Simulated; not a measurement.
**MnPd: course of a relaxation**

Level of theory: DFT PBEsol, scalar-relativistic, plane waves, PAW. (420 eV cutoff, 14×14×14 k-mesh, Gaussian smearing of 0.10 eV, collinear spin)

What was changed in MnNi: Ni → Pd on all its sites, cell and atoms relaxed.

Input:

```yaml
crystal:
  lattice:
    - [3.1645134281, 0.0, 0.0]
    - [0.0, 3.1645134281, 0.0]
    - [0.0, 0.0, 2.8878822371]
  atoms:
    - { symbol: Mn, position: [0.0, 0.0, 0.0], spin: 4.25 }
    - { symbol: Pd, position: [0.5, 0.5, 0.5], spin: 0.42 }
basis:
  ecutwfc: 420
kpoints:
  mp_grid: { grid: [14, 14, 14] }
hamiltonian:
  xc: pbesol
scf:
  occupations: { method: gaussian, width: 0.1 }
output:
  forces: true
  stress: true
  eigenvalues: true
  populations: true
magnetization:
  spin_polarized: true
relax:
  adjacent_minimum: "off"
  f_tol: 0.01
  max_steps: 60
  cell: { stress_tol: 0.1 }
```

F is the free energy. Steps run on the plane waves of an earlier cell, but the last one, and at times one on the way, on a freshly chosen basis, so a repeated geometry can differ a little in energy.

Steps:

| step | F − F(1) (eV) | largest force component (eV/Å) | V (Å³/atom) | P (GPa) |
| --- | --- | --- | --- | --- |
| 1 | 0.0000 | 0.000 | 14.460 | -0.15 |
| 2 | -0.0042 | 0.000 | 14.435 | 0.16 |
| 3 | -0.0046 | 0.000 | 14.460 | -0.07 |
| 4 | -0.0047 | 0.000 | 14.452 | 0.02 |
| 5 | -0.0047 | 0.000 | 14.452 | 0.02 |

Relaxed structure:

```yaml
crystal:
  lattice:
    - [3.13050, 0.00000, 0.00000]
    - [0.00000, 3.13050, 0.00000]
    - [0.00000, 0.00000, 2.94946]
  atoms:
    - { symbol: Mn, position: [0.00000, 0.00000, 0.00000] }
    - { symbol: Pd, position: [0.50000, 0.50000, 0.50000] }
```

Symmetry: P4/mmm, No. 123, tetragonal system. The conventional cell has a = 3.130 Å, b = 3.130 Å, c = 2.949 Å, α = 90.00°, β = 90.00°, γ = 90.00°. Mn (site symmetry 4/mmm) has 8 Pd at 2.66 Å and 2 Mn at 2.95 Å as nearest neighbours. Pd (site symmetry 4/mmm) has 8 Mn at 2.66 Å and 2 Pd at 2.95 Å as nearest neighbours.

The run converged. The run took roughly 2.4 core-minutes.